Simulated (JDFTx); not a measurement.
SnS:

```xyz
2
Lattice="0.0000 2.9000 2.9000 2.9000 0.0000 2.9000 2.9000 2.9000 0.0000" Properties=species:S:1:pos:R:3 pbc="T T T"
Sn    2.9000    2.9000    2.9000
S     0.0000    0.0000    0.0000
```

Measurements of this composition are mostly on another form, of space group No. 62.

| Item | Value |
| --- | --- |
| Program | JDFTx 1.7.0 (patched build) |
| Task | single point |
| Functional | PBE |
| Potentials or basis | PseudoDojo-SR-PBE-0.5-standard |
| Cutoff | 980 eV |
| Density cutoff | 3918 eV |
| k mesh | 8 × 8 × 8 |
| Occupations | fermi-dirac, width 0.05 eV |
| Spin | no spin polarisation |

On this cell: pressure 1.3 GPa; largest force zero by symmetry; band gap on the k mesh 0.62 eV, direct.

The same run follows on a disturbed copy (atoms moved at random, drawn with an rms of 0.05 Å):

```
CELL_PARAMETERS angstrom
0.00000 2.90000 2.90000
2.90000 0.00000 2.90000
2.90000 2.90000 0.00000
ATOMIC_POSITIONS crystal
Sn 0.50717 0.50291 0.49969
S 0.99627 0.01187 0.99932
```

Q: What changes?

A: The energy moves by +0.1 meV/atom; pressure 1.4 GPa; largest force 0.007 eV/Å; band gap on the k mesh 0.62 eV, direct.

Forces in eV/Å, atoms in the order of the input:
```
Sn   0.004 -0.005  0.000
S   -0.004  0.005  0.001
```

Caveats: the empty levels aren't tightly converged; spin-orbit coupling is left out, which moves the levels of the heavy elements; forces may be off by hundredths of an eV/Å (some runs).

A k mesh can miss the band edges.

Cost: of two timed runs behind this (PBE single point; inputs of 2 atoms), the shorter took 97 s of wall time and the longer 14 min, on one thread of Arm Neoverse V2. Launch command: `jdftx -c 1 -i SnS.in -o SnS.out`. The hosts were shared, so the times are rough.
